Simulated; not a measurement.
# AlPt3 (Pm-3m): notebook

One crystal, AlPt3, is run at these levels: PBE; tasks: single point.

All numbers are computed with an electronic-structure code; they aren't measurements. Logs are shortened: lines on timing, memory, paths and dates and some standing lists are left out, and cuts for length are marked.

### Step 1. The crystal as given

It takes space group Pm-3m (No. 221, cubic). Conventional cell: a = 3.890 Å, b = 3.890 Å, c = 3.890 Å, α = 90.00°, β = 90.00°, γ = 90.00°. Around Pt (site symmetry 4/mmm) lie 8 Pt at 2.75 Å and 4 Al at 2.75 Å. Al (site symmetry m-3m) is surrounded by 12 Pt at 2.75 Å.

The cell comes from a database or a generator and needn't be the stable form of this composition.

### Step 2. Single point, PBE, 13.83 Å³/atom (volume scaled by 0.94)

input.yaml

```yaml
crystal:
  lattice:
    - [3.8105230964, 0.0, 0.0]
    - [0.0, 3.8105230964, 0.0]
    - [0.0, 0.0, 3.8105230964]
  atoms:
    - { symbol: Pt, position: [0.5, 0.0, 0.5] }
    - { symbol: Pt, position: [0.5, 0.5, 0.0] }
    - { symbol: Pt, position: [0.0, 0.5, 0.5] }
    - { symbol: Al, position: [0.0, 0.0, 0.0] }
kpoints:
  mp_grid: { grid: [7, 7, 7] }
scf:
  occupations: { method: fermi_dirac, width: 0.05 }
hamiltonian:
  xc: pbe
  pseudopotentials: { kind: all_electron, lapw: { basis_error: 0.001 } }
output:
  forces: true
  stress: true
  eigenvalues: true
```

Potentials or basis: all-electron LAPW, scalar-relativistic.

The run is started by

```sh
$ dft run input.yaml --threads 2 --pin off --max-ram 6144MiB --backend cpu --events-out ev --progress --plain --runs-dir out
```

Standard output:

```text
Warning: RAYON_NUM_THREADS=2 ignored (pool sized by the plan → 2); use --threads N
LAPW: plane waves up to 8.713 Å⁻¹, error target 1.0e-3 eV per atom; small_component_spin mean_spin; Al in spheres of 1.347 Å, 11 of its electrons in bands, Dirac shells []; Pt in spheres of 1.347 Å, 42 of its electrons in bands, Dirac shells [] (how accurate: hamiltonian.pseudopotentials.lapw.basis_error, Limitations)
Engine: dft, x86_64-unknown-linux-gnu
Pseudopotentials: kind: all_electron
Pseudopotential: Pt, LAPW, valence charge 42, lapw/all_electron/scalar/gaussian/Pt, Koelling and Harmon's equation, gaussian nucleus
Pseudopotential: Al, LAPW, valence charge 11, lapw/all_electron/scalar/gaussian/Al, Koelling and Harmon's equation, gaussian nucleus
Functional definition: PBE
  parameter kappa = 0.804
  parameter beta = 0.06672455060314922
  exchange = pbe_x(kappa = kappa, mu = beta*pi^2/3)
  correlation = pbe_c(beta = beta)
Crystal: 4 atoms, lattice volume = 55.329 Å³
Basis set: ecut = 289.250158586805 eV, 619 PW (Γ), exchange–correlation at level 2
Bands: 83, of which v1, the nominal top of the filled ones, is band 69 counted from 1 (68 counted from 0)
Symmetry: 48 space group operations
Space group: Pm-3m (ITA 221), of the structure as read, at distance tolerance 3.8e-5 Å
k-points: 20 of 343
Non-local potential: Pt, projectors of the file, none
Non-local potential: Al, projectors of the file, none
[... 26 lines left out ...]
  E_band       = -10509.929118
  E_kinetic    = 1713315.043715
  E_xc         = -29595.415548
  E_electrostatic = -3193201.511159  (all electrons and nuclei)
  E_smearing   = -0.021125  (= −TS)
  E_closure    = 0.000000  (closes the sum)
  E_atoms      = -1509457.436417  (free atoms, spherical and without spin; not in F)
  Σ components = -1509481.904118   (vs F -1509481.904118, Δ=0.00e0)
  Basis errors (estimates in eV, not in F): energy 1.8e-4 per atom: plane waves 1.3e-4 (9.4e-5 summed), levels above the bands 1.2e-145, relativity 5.4e-8, radial functions 4.8e-5, core shells 2.5e-7; eigenvalues (radial functions only) 2.7e-6; not estimated: angular momenta, meshes, grids; target (lapw.basis_error) 1.0e-3; muffin-tin radii Al 1.347 Å, Pt 1.347 Å
--- Forces (eV/Å), atoms counted from 1 ---
  atom   1  Pt     0.00000000    -0.00000000     0.00000000
  atom   2  Pt    -0.00000000     0.00000000     0.00000000
  atom   3  Pt    -0.00000000    -0.00000000     0.00000000
  atom   4  Al    -0.00000000    -0.00000000     0.00000000
  max |Σ_I F_I| component: 3.40e-30 eV/Å
--- Stress (GPa, compression-positive) ---
       23.524708      -0.000000       0.000000
       -0.000000      23.524708       0.000000
        0.000000       0.000000      23.524708
  P = ⅓ Tr σ = 23.5247 GPa (235.247 kbar)
--- Band table (eV; the first three rows and the last of 20) ---
  k-point 0: bands = ["-276.5124", "-276.5124", "-276.5124", "-276.5124", "-276.5124", "-276.5124", "-276.4874", "-276.4874", "-276.4874", "-276.4748", "-276.4748", "-276.4748", "-276.4420", "-276.4420", "-276.4420", "-76.4061", "-71.7680", "-71.7172", "-71.7172", "-40.2636", "-40.2636", "-40.2636", "-40.2567", "-40.2536", "-40.2536", "-40.2219", "-40.2219", "-40.2219", "-40.2208", "-40.2208", "-40.2208", "-40.2097", "-40.2097", "-40.2097", "-40.2088", "-40.2088", "-40.2088", "-40.1958", "-40.1958", "-40.1958", "-37.8749", "-37.8749", "-37.8749", "-26.2218", "-26.2218", "-26.2218", "-25.9317", "-25.9317", "-25.9317", "-25.7853", "-25.7853", "-25.7853", "15.6182", "18.9031", "20.3949", "20.3949", "20.3949", "20.4163", "20.4163", "24.2178", "24.2178", "24.2178", "25.9357", "25.9357", "27.0035", "27.0035", "27.0035", "27.1136", "27.6726", "27.6726", "27.6726", "33.7014", "34.6795", "34.6795", "36.1704", "36.1704", "36.1704", "39.3242", "39.3242", "39.3242", "42.2587", "43.4708", "43.4708"]
  k-point 1: bands = ["-276.5124", "-276.5124", "-276.5124", "-276.5124", "-276.5124", "-276.5124", "-276.4874", "-276.4874", "-276.4874", "-276.4748", "-276.4748", "-276.4748", "-276.4420", "-276.4420", "-276.4420", "-76.4061", "-71.7658", "-71.7194", "-71.7172", "-40.2635", "-40.2635", "-40.2635", "-40.2565", "-40.2538", "-40.2536", "-40.2219", "-40.2218", "-40.2218", "-40.2208", "-40.2208", "-40.2208", "-40.2097", "-40.2096", "-40.2096", "-40.2088", "-40.2088", "-40.2088", "-40.1959", "-40.1958", "-40.1958", "-37.8749", "-37.8748", "-37.8748", "-26.2099", "-26.2099", "-26.2017", "-25.9353", "-25.9353", "-25.9327", "-25.8084", "-25.7941", "-25.7941", "15.8893", "19.0898", "20.3685", "20.4762", "20.5347", "20.5347", "20.6617", "23.9742", "23.9742", "24.0719", "25.5091", "25.9401", "26.2596", "26.2596", "26.2664", "26.8379", "27.6734", "28.5960", "28.5960", "33.1908", "34.6640", "35.0285", "36.3462", "36.3462", "37.3659", "38.0632", "38.9843", "38.9843", "41.9328", "43.9038", "43.9038"]
  k-point 2: bands = ["-276.5124", "-276.5124", "-276.5124", "-276.5124", "-276.5124", "-276.5124", "-276.4874", "-276.4874", "-276.4874", "-276.4748", "-276.4748", "-276.4748", "-276.4420", "-276.4420", "-276.4420", "-76.4061", "-71.7598", "-71.7255", "-71.7172", "-40.2635", "-40.2635", "-40.2635", "-40.2562", "-40.2541", "-40.2536", "-40.2219", "-40.2217", "-40.2217", "-40.2210", "-40.2210", "-40.2208", "-40.2096", "-40.2095", "-40.2095", "-40.2089", "-40.2089", "-40.2088", "-40.1959", "-40.1958", "-40.1958", "-37.8749", "-37.8748", "-37.8748", "-26.1795", "-26.1795", "-26.1445", "-25.9470", "-25.9470", "-25.9349", "-25.8723", "-25.8140", "-25.8140", "16.6669", "19.5147", "20.1517", "20.6833", "20.9186", "20.9186", "21.3386", "23.4813", "23.4813", "23.7234", "24.3628", "25.1464", "25.3031", "25.3031", "25.7883", "26.2299", "27.6752", "30.1129", "30.1129", "31.9484", "34.6592", "35.5792", "35.5792", "36.3588", "36.6686", "38.9938", "39.6457", "39.6457", "41.6052", "44.3193", "44.3193"]
  k-point 19: bands = ["-276.5124", "-276.5124", "-276.5124", "-276.5124", "-276.5124", "-276.5124", "-276.4874", "-276.4874", "-276.4874", "-276.4748", "-276.4748", "-276.4748", "-276.4420", "-276.4420", "-276.4420", "-76.4061", "-71.7357", "-71.7332", "-71.7332", "-40.2652", "-40.2652", "-40.2600", "-40.2548", "-40.2546", "-40.2546", "-40.2232", "-40.2232", "-40.2232", "-40.2196", "-40.2196", "-40.2196", "-40.2100", "-40.2100", "-40.2100", "-40.2084", "-40.2084", "-40.2083", "-40.1976", "-40.1950", "-40.1950", "-37.8751", "-37.8751", "-37.8751", "-26.3671", "-26.1481", "-26.1461", "-26.1461", "-25.8382", "-25.8382", "-25.7893", "-25.7893", "-25.7886", "18.4923", "19.6112", "19.8831", "19.8831", "22.5781", "22.5781", "22.8096", "23.1813", "23.7240", "23.7240", "24.4198", "24.4198", "24.6682", "25.2528", "25.2528", "26.2422", "27.1596", "27.3719", "27.3719", "31.2391", "31.8618", "31.8618", "32.7713", "40.7433", "40.7433", "41.5837", "41.7384", "42.4446", "42.7100", "42.7100", "44.1553"]
```

Run time: 7.4 s. Hardware: 2 threads of AMD EPYC 9R45 (Zen 5), shared host; peak memory 0.58 GiB.

Results:

| Item | Value |
| --- | --- |
| Free energy | -1509481.9041 eV |
| Pressure | 23.5 GPa |
| Band gap on the k mesh | none (metal or under the smearing width) |

### Step 3. Single point, PBE, 14.13 Å³/atom (volume scaled by 0.96)

Changes to input.yaml since step 2:

```diff
@@ -2,5 +2,5 @@
   lattice:
-    - [3.8105230964, 0.0, 0.0]
-    - [0.0, 3.8105230964, 0.0]
-    - [0.0, 0.0, 3.8105230964]
+    - [3.8373586502, 0.0, 0.0]
+    - [0.0, 3.8373586502, 0.0]
+    - [0.0, 0.0, 3.8373586502]
   atoms:
```

Potentials or basis: all-electron LAPW, scalar-relativistic.

The run is started by

```sh
$ dft run input.yaml --threads 2 --pin off --max-ram 6144MiB --backend cpu --events-out ev --progress --plain --runs-dir out
```

It took 7 s on 2 threads of AMD EPYC 9R45 (Zen 5), shared host; peak memory 0.58 GiB.

It converged, with:

```yaml
Free_energy: -1509482.0516 eV
Pressure: 16.7 GPa
Band_gap_on_the_k_mesh: none (metal or under the smearing width)
```

### Step 4. Single point, PBE, 14.42 Å³/atom (volume scaled by 0.98)

Changes to input.yaml since step 3:

```diff
@@ -2,5 +2,5 @@
   lattice:
-    - [3.8373586502, 0.0, 0.0]
-    - [0.0, 3.8373586502, 0.0]
-    - [0.0, 0.0, 3.8373586502]
+    - [3.8638240289, 0.0, 0.0]
+    - [0.0, 3.8638240289, 0.0]
+    - [0.0, 0.0, 3.8638240289]
   atoms:
```

The run is started by

```sh
$ dft run input.yaml --threads 2 --pin off --max-ram 6144MiB --backend cpu --events-out ev --progress --plain --runs-dir out
```

Run time: 7 s. Hardware: 2 threads of AMD EPYC 9R45 (Zen 5), shared host; peak memory 0.57 GiB.

It converged, with:

| Property | Result |
| --- | --- |
| Free energy | -1509482.1521 eV |
| Pressure | 10.7 GPa |
| Band gap on the k mesh | none (metal or under the smearing width) |

### Step 5. Single point, PBE, 14.72 Å³/atom

Changes to input.yaml since step 4:

```diff
@@ -2,5 +2,5 @@
   lattice:
-    - [3.8638240289, 0.0, 0.0]
-    - [0.0, 3.8638240289, 0.0]
-    - [0.0, 0.0, 3.8638240289]
+    - [3.88993174, 0.0, 0.0]
+    - [0.0, 3.88993174, 0.0]
+    - [0.0, 0.0, 3.88993174]
   atoms:
```

The run is started by

```sh
$ dft run input.yaml --threads 2 --pin off --max-ram 6144MiB --backend cpu --events-out ev --progress --plain --runs-dir out
```

It took 7.3 s on 2 threads of AMD EPYC 9R45 (Zen 5), shared host; peak memory 0.58 GiB.

The run converged. Its results:

- Free energy: -1509482.2108 eV
- Pressure: 5.4 GPa
- Band gap on the k mesh: none (metal or under the smearing width)

### Step 6. Single point, PBE, 15.01 Å³/atom (volume scaled by 1.02)

Changes to input.yaml since step 5:

```diff
@@ -2,5 +2,5 @@
   lattice:
-    - [3.88993174, 0.0, 0.0]
-    - [0.0, 3.88993174, 0.0]
-    - [0.0, 0.0, 3.88993174]
+    - [3.9156936281, 0.0, 0.0]
+    - [0.0, 3.9156936281, 0.0]
+    - [0.0, 0.0, 3.9156936281]
   atoms:
```

Potentials or basis: all-electron LAPW, scalar-relativistic.

The run is started by

```sh
$ dft run input.yaml --threads 2 --pin off --max-ram 6144MiB --backend cpu --events-out ev --progress --plain --runs-dir out
```

Run time: 7.6 s. Hardware: 2 threads of AMD EPYC 9R45 (Zen 5), shared host; peak memory 0.57 GiB.

The run converged. Its results:

* Free energy: -1509482.2326 eV
* Pressure: 0.6 GPa
* Band gap on the k mesh: none (metal or under the smearing width)

### Step 7. Single point, PBE, 15.30 Å³/atom (volume scaled by 1.04)

Changes to input.yaml since step 6:

```diff
@@ -2,5 +2,5 @@
   lattice:
-    - [3.9156936281, 0.0, 0.0]
-    - [0.0, 3.9156936281, 0.0]
-    - [0.0, 0.0, 3.9156936281]
+    - [3.9411209226, 0.0, 0.0]
+    - [0.0, 3.9411209226, 0.0]
+    - [0.0, 0.0, 3.9411209226]
   atoms:
```

The run is started by

```sh
$ dft run input.yaml --threads 2 --pin off --max-ram 6144MiB --backend cpu --events-out ev --progress --plain --runs-dir out
```

It took 7.5 s on 2 threads of AMD EPYC 9R45 (Zen 5), shared host; peak memory 0.58 GiB.

It converged, with:

```yaml
Free_energy: -1509482.2216 eV
Pressure: -3.6 GPa
Band_gap_on_the_k_mesh: none (metal or under the smearing width)
```

### Step 8. Single point, PBE, 15.60 Å³/atom (volume scaled by 1.06)

Changes to input.yaml since step 7:

```diff
@@ -2,5 +2,5 @@
   lattice:
-    - [3.9411209226, 0.0, 0.0]
-    - [0.0, 3.9411209226, 0.0]
-    - [0.0, 0.0, 3.9411209226]
+    - [3.9662242805, 0.0, 0.0]
+    - [0.0, 3.9662242805, 0.0]
+    - [0.0, 0.0, 3.9662242805]
   atoms:
```

The run is started by

```sh
$ dft run input.yaml --threads 2 --pin off --max-ram 6144MiB --backend cpu --events-out ev --progress --plain --runs-dir out
```

It took 7.3 s on 2 threads of AMD EPYC 9R45 (Zen 5), shared host; peak memory 0.57 GiB.

It converged, with:

```
Free energy            : -1509482.1814 eV
Pressure               : -7.3 GPa
Band gap on the k mesh : none (metal or under the smearing width)
```

### Step 9. The reference run

An earlier run on the cell as given: functional PBE; potentials or basis all-electron LAPW, scalar-relativistic; cutoff 276 eV (chosen from the basis error); basis error allowed 0.001 eV/atom; k mesh 7 × 7 × 7; occupations fermi-dirac, width 0.05 eV; no spin polarisation.

* Pressure: 5.4 GPa
* Band gap on the k mesh: none (metal or under the smearing width)
